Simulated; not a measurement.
CsI: two-dimensional strain map

The calculation used DFT LDA, scalar-relativistic, plane waves, PAW. Settings: plane waves to 420 eV, k-mesh 6×6×6 (Γ-centred), Gaussian smearing 0.05 eV. No spin polarisation. Energies are free energies at this smearing, counted from the undisturbed cell; pressure is positive in compression.

Zero of the scan (as given, not relaxed at this level; it stands at -1.4 GPa):

```
CELL_PARAMETERS angstrom
4.56670 0.00000 0.00000
0.00000 4.56670 0.00000
0.00000 0.00000 4.56670
ATOMIC_POSITIONS crystal
Cs 0.00000 0.00000 0.00000
I 0.50000 0.50000 0.50000
```

The cell is strained by p along both x and y and by q along z, fractional coordinates fixed. Points are written (p, q).

Energy above the undisturbed cell in meV/atom (a dash: not computed):

```
 p \ q  -0.080  -0.040  0.000  0.040  0.080
-0.080    26.4       ?   -5.7    1.2      ?
 0.000   -10.7       –    0.0      –   51.0
 0.080    83.2       –  105.4      –  159.3
```

(1) Fill in the withheld energies.

Results:

(1) (-0.080, -0.040): 1.9; (-0.080, 0.080): 20.6.

Time and hardware: 11 of the runs behind this (LDA single point; inputs of 2 atoms) needed 5.1 to 10 s of wall time each (median 7.7 s), on one thread (processor not recorded). Launch command: `dft run input.yaml --threads 1 --pin off --max-ram 1228MiB --backend cpu --events-out ev --progress --plain --runs-dir out`. The program was a development build.
